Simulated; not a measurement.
Computed with an electronic-structure code, DFT PBE, scalar-relativistic, plane waves, PAW. All cells share a 420 eV cutoff and Γ-centred k meshes spaced at most about 0.3 Å⁻¹ (about 0.25 or finer for metals, 2π included). No spin polarisation.

Each guess is relaxed in cell and atoms at zero pressure, on a coarse mesh first where it starts far from rest and then on a converged one. The steps can't lower the symmetry of the start, but it can rise. Energies are static (0 K, no zero-point motion).

This guess for LaBi isn't its lowest structure:

```cif
data_structure
_symmetry_space_group_name_H-M 'P 1'
_symmetry_Int_Tables_number 1
_cell_length_a 4.1144
_cell_length_b 4.1144
_cell_length_c 4.1144
_cell_angle_alpha 90.000
_cell_angle_beta 90.000
_cell_angle_gamma 90.000
_cell_volume 69.65
loop_
_atom_site_label
_atom_site_type_symbol
_atom_site_fract_x
_atom_site_fract_y
_atom_site_fract_z
_atom_site_occupancy
La1 La 0.00000 0.00000 0.00000 1
Bi1 Bi 0.50000 0.50000 0.50000 1
```

**Question.** Where does the relaxation end?

**Answer.** Pm-3m at 34.8 Å³/atom → Pm-3m (caesium chloride type) at 33.3 Å³/atom. Conventional cell: a = 4.052 Å. La is surrounded by 8 Bi at 3.51 Å and 6 La at 4.05 Å; Bi has 8 La at 3.51 Å and 6 Bi at 4.05 Å.

```
La Bi
1.0
     4.05176    0.00000    0.00000
     0.00000    4.05176    0.00000
     0.00000    0.00000    4.05176
La Bi
1 1
Direct
  0.00000 0.00000 0.00000
  0.50000 0.50000 0.50000
```

**Question.** Compare it with the lowest LaBi structure at this level.

**Answer.** It lies 232 meV/atom above the lowest of the 3 forms computed, a structure that the Crystallography Open Database (COD) lists, of the rock salt type. Space group Fm-3m (No. 225), cubic, a = 6.660 Å. La is surrounded by 6 Bi at 3.33 Å; around Bi lie 6 La at 3.33 Å. That form has 36.9 Å³/atom and no gap on its mesh, nor has the guess's end. Counting all near atoms (those within 1.25 times the shortest distance at each site; a plus sign parts nearer from farther groups), the guess's end has La 8+6, Bi 8+6 and the lowest form has La 6, Bi 6.

Spin–orbit coupling, which can matter for Bi, is left out. Some candidate types were left out of the draw beforehand, so a known form may be missing.
